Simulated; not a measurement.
LiBr: the effect of functional

Crystal: LiBr.

```
Br Li
1.0
     0.00000    2.76887    2.76887
     2.76887    0.00000    2.76887
     2.76887    2.76887    0.00000
Br Li
1 1
Direct
  0.50000 0.50000 0.50000
  0.00000 0.00000 0.00000
```

The cell isn't the ideal one: volume scaled by 1.02.

Alike in all runs:

* Program: an electronic-structure code
* Task: single point
* Potentials or basis: built-in PAW
* k mesh: 8 × 8 × 8
* Occupations: fermi-dirac, width 0.05 eV
* Spin: no spin polarisation

```csv
functional,cutoff,gap on the mesh (eV),pressure (GPa)
LDA,420 eV (not typed: the program's choice for these potentials),4.56,-3.2
PBEsol,420 eV (not typed: the program's choice for these potentials),?,?
r2SCAN,500 eV (not typed: the program's choice for these potentials),5.73,-0.8
```

**Question.** What does the run with functional PBEsol give?

**Answer.** gap on the mesh 4.68 eV; pressure -1.7 GPa.

Caveats: the PAW data sets come from PBE, with cores solved anew for the run's functional, which leaves a small shift of forces and pressure.

Runs at the PBE level aren't shown here.

Wall times with 2 atoms in the input: LDA single point, 0.46 s; PBEsol single point, 0.48 s; r2SCAN single point, 1.1 s. They ran on 2 threads of Arm Neoverse V2. Each time covers all that its run computed. The hosts were shared with other jobs. The program was a development build.
